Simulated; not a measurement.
## BaAlSiH: what symmetry allows forces and stress to be

```xyz
4
Lattice="4.4417 0.0000 0.0000 -2.2208 3.8835 0.0541 0.0000 0.0759 4.9452" Properties=species:S:1:pos:R:3 pbc="T T T"
Ba    0.0000    0.0192   -0.0208
Al    2.2208    1.3188    2.4553
Si    0.0000    2.5540    2.6417
H     2.2208    1.3726    0.6478
```

Computed with an electronic-structure code, DFT PBE, scalar-relativistic, plane waves, PAW.

Settings: cutoff 420 eV, Γ-centred mesh 9×9×8 on the computed 4-atom cell, Gaussian smearing of 0.05 eV; no spin polarisation.

This distorted cell has space group Cm, with 2 operations.

Task: Without a calculation: in which directions can each atom feel a force?

Result: A force must be left unchanged by every operation that keeps its atom in place, so it lies in the space that those operations leave fixed. Atoms that the group maps onto each other feel forces of one size.
```csv
atom,site symmetry,operations at the site,equivalent to atom,allowed force (Cartesian)
Ba1,m,2,1,"in the plane normal to (1.00, 0.00, 0.00)"
Al2,m,2,2,"in the plane normal to (1.00, 0.00, 0.00)"
Si3,m,2,3,"in the plane normal to (1.00, 0.00, 0.00)"
H4,m,2,4,"in the plane normal to (1.00, 0.00, 0.00)"
```

That leaves 8 independent force components of 12, tied by 2 conditions that the forces sum to zero, so 6 remain. A relaxation in this cell that keeps the symmetry moves the atoms in these directions alone.

Task: And the stress tensor?

Result: It must be invariant under the point group, which leaves 4 independent components: xz, xy vanish.

Task: Do the computed values obey this?

Result: Yes. Forces (eV/Å):
```
Ba1  0.000 -0.130  0.385
Al2  0.000 -0.227 -0.717
Si3  0.000  0.532  0.158
H4   0.000 -0.175  0.174
```

Stress (GPa, compression positive, xx yy zz yz xz xy): -2.19 -3.45 0.69 -1.05 0.00 0.00. The program imposes the same operations on density, forces and stress, so this confirms the analysis and is no independent test of the calculation.

Timing: the PBE single point behind this (4 atoms in its input) took 62 s of wall time on one thread (processor not recorded). Launch command: `dft run input.yaml --threads 1 --pin off --max-ram 1331MiB --backend cpu --events-out ev --progress --plain --runs-dir out`. The program was a development build.
